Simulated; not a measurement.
LiBi: frozen-core PAW against all-electron methods

```
CELL_PARAMETERS angstrom
3.32059 0.00000 0.00000
0.00000 3.32059 0.00000
0.00000 0.00000 4.31979
ATOMIC_POSITIONS crystal
Li 0.50000 0.50000 0.50000
Bi 0.00000 0.00000 0.00000
```

Atoms are numbered in the order listed.

Structure from Materials Project entry mp-22902 (possibly hypothetical), not relaxed further.

Spin–orbit coupling is left out, though it moves levels of the heavy atoms by tenths of an eV or more.

Levels of theory: DFT, r2SCAN, PAW with the program's default frozen-core files, scalar-relativistic; DFT, r2SCAN, all-electron PAW with datasets made for the crystal, scalar-relativistic; DFT, r2SCAN, all-electron LAPW, scalar-relativistic.

For PAW: a Γ-centred 10×10×8 k mesh, Fermi–Dirac smearing of 0.03 eV, cutoff 500 eV, no spin polarisation; the PAW files were made with PBE, and the program remakes their frozen cores for this functional. The crystal-made all-electron datasets (AE datasets) take a cutoff of 260 eV at this cell. LAPW targets a basis error of 0.5 meV/atom. The runs share mesh, smearing and spin set-up. Plane-wave (PAW) pressures include the program's estimate of the Pulay term.

Stress and pressure are positive in compression.

Spin–orbit coupling is left out, which moves gradients at and beside heavy atoms by some per cent and at worst by a factor of two.

In a metal, gradients converge slowly with the k mesh: the values move by tens of per cent from one mesh to another, at times in sign, so only the comparison on one mesh counts.

Levels count from the Fermi level.

| quantity | PAW | AE datasets | LAPW |
| --- | --- | --- | --- |
| pressure (GPa) | 0.22 | 0.22 | 0.22 |
| stress xx (GPa) | 0.53 | 0.54 | 0.53 |
| stress zz (GPa) | -0.41 | -0.41 | -0.41 |
| highest filled level at X (eV) | -4.925 | -4.922 | -4.922 |
| lowest empty level at X (eV) | 0.486 | 0.484 | 0.484 |
| highest filled level at A (eV) | -0.336 | -0.339 | -0.339 |
| lowest empty level at A (eV) | 2.665 | 2.668 | 2.668 |
| field gradient Vzz at Bi2 (10²¹ V/m²) | -45.37 | -47.11 | – |

PAW's pressure differs from the LAPW value by about 0.01 GPa or less.

Timing: 3 timed runs behind this (inputs of 2 atoms) took 22 to 36 s of wall time each, on one thread (processor not recorded). The program was a development build.
